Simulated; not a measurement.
## Structure relaxation of Ba₂NF

All numbers below come from DFT PBE, scalar-relativistic, plane waves, PAW. Cutoff 420 eV, Γ-centred k mesh, Gaussian smearing, no spin polarisation in the final step.

This is the end of a relaxation of cell and atoms.

```
Ba N F
1.0
    -2.85120    2.85120    5.83490
     2.85120   -2.85120    5.83490
     2.85120    2.85120   -5.83490
Ba N F
4 2 2
Direct
  0.77248 0.77248 0.00000
  0.22752 0.22752 0.00000
  0.97752 0.47752 0.50000
  0.52248 0.02248 0.50000
  0.00000 0.00000 0.00000
  0.75000 0.25000 0.50000
  0.50000 0.50000 0.00000
  0.25000 0.75000 0.50000
```

The zero of energy is the elements' standard structures at the same level (F₂, N₂ as molecules); no fitted shifts are applied.

Task: What space group does it have?

Result: I4_1/amd (No. 141). Conventional cell: a = 5.702 Å, c = 11.670 Å. Ba has 1 N at 2.66 Å, 2 F at 2.86 Å, 2 N at 2.86 Å and 1 F at 3.18 Å; around N lie 2 Ba at 2.66 Å and 4 Ba at 2.86 Å; F is coordinated by 4 Ba at 2.86 Å and 2 Ba at 3.18 Å.

Task: How far does it lie from the elements in energy?

Result: -1.700 eV/atom.

Task: Is it a metal?

Result: No, the gap on the 10×10×10 mesh is 0.48 eV.

The final run used a 10×10×10 mesh on its 8-atom cell and 0.02 eV smearing.

Cost: 2 runs of about 11 core-minutes in all, on Intel Xeon Processor @ 2.50GHz (Skylake/Cascade Lake) (shared hosts).